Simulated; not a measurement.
**Energy landscape near a MgSc structure**

Theory: DFT PBE, scalar-relativistic, plane waves, PAW.

Settings: cutoff 420 eV, Γ-centred mesh 12×12×12 on the computed 2-atom cell, Gaussian smearing of 0.10 eV; no spin polarisation.

Reference cell:

```xyz
2
Lattice="3.5965 0.0000 0.0000 0.0000 3.5965 0.0000 0.0000 0.0000 3.5965" Properties=species:S:1:pos:R:3 pbc="T T T"
Mg    0.0000    0.0000    0.0000
Sc    1.7982    1.7982    1.7982
```

Each variant moves atoms of this cell by the vectors given, if any (Å), and then applies a symmetric strain (tensor components, Cartesian axes). The reference cell isn't relaxed at this level. Energies are per atom at zero smearing, counted from the lowest variant. Pressure is positive in compression.

1. strain (xx yy zz yz xz xy, %) 2.37 2.37 2.37 -2.00 -2.00 -2.00; moves: Mg1 (-0.017, -0.017, -0.017); Sc2 (0.017, 0.017, 0.017)
2. strain (xx yy zz yz xz xy, %) 4.59 4.59 4.59 0.00 0.00 0.00
3. strain (xx yy zz yz xz xy, %) 3.55 3.55 3.55 0.00 0.00 0.00

```json
{"result": "A", "ΔE (meV/atom)": "23.0", "P (GPa)": "-5.12", "largest force (eV/Å)": "0.00"}
{"result": "B", "ΔE (meV/atom)": "0.9", "P (GPa)": "-2.76", "largest force (eV/Å)": "0.25"}
{"result": "C", "ΔE (meV/atom)": "0.0", "P (GPa)": "-4.19", "largest force (eV/Å)": "0.00"}
```

**Question.** Which variant gave which result?

**Answer.** A is 2, B is 1, C is 3. The pressure falls as the cell grows: from the smallest volume to the largest the variants are 1, 3, 2.

Time and hardware: 3 timed runs behind this (PBE single point; inputs of 2 atoms) took 3.6 to 10 s of wall time each, on one thread (processor not recorded). The program was a development build.
